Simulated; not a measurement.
**One structure, 3 elements: ZnSe, CdSe, HgSe**

Plane-wave DFT with scalar-relativistic PAW potentials, cutoff 420 eV, Γ-centred meshes chosen by cell and gap, Gaussian smearing with energies taken to zero width. Every cell was relaxed (cell and atoms) in a run of its own, within the symmetry of its start. Functional: PBE.

All members share space group P6_3mc and the same sites; only the element on one set of sites changes (Zn, Cd, Hg). Members needn't be the stable form of their composition. Energies over the elements, where given, are against the elements' standard states in the same functional (H₂, N₂, O₂ and halogens uncorrected, Hg as a solid). The first member:

Space group P6_3mc (No. 186). a = 4.048 Å, b = 4.048 Å, c = 6.646 Å, α = 90.00°, β = 90.00°, γ = 120.00°
```csv
atom,site,symmetry,x,y,z
Zn,2b,3m.,0.3333,0.6667,0.0053
Se,2b,3m.,0.3333,0.6667,0.3797
```

```csv
compound,V (Å³/atom),a (Å),c (Å),gap on mesh (eV),energy over elements (eV/atom)
ZnSe,23.58,4.048,6.646,1.19,-0.709
HgSe,30.71,4.426,7.241,0.00,-0.214
```

Problem. Predict the member with Cd.

Solution. V (Å³/atom) 29.77, a (Å) 4.384, c (Å) 7.154, gap on mesh (eV) 0.54, energy over elements (eV/atom) -0.632. Interpolating linearly in period between Zn and Hg would give 27.15 Å³/atom (8.8 % too small), with -0.461 eV/atom over the elements. Over the whole series the volume grows at each step down the group; a gap opens only for Zn, Cd (gaps under about 0.1 eV aren't resolved; a zero can be real, or an error of the semilocal functional, which closes small gaps); binding against the elements weakens.

Spin-orbit coupling is left out, which matters for the bands of heavy elements. An odd mesh misses points on the zone edge, so a gap read on it can be too wide.

Timing: 7 timed runs behind this took 9.8 s to 2.4 min of wall time each (median 12 s), on 1 to 4 threads of Arm Neoverse V1 or Intel Xeon Platinum 8259CL (Skylake/Cascade Lake), where recorded. Launch command of the longest: `dft run input.yaml --threads 1 --pin off --max-ram 2560MiB --backend cpu --events-out ev --progress --plain --runs-dir out`. Some hosts were shared with other jobs. The program was a development build.
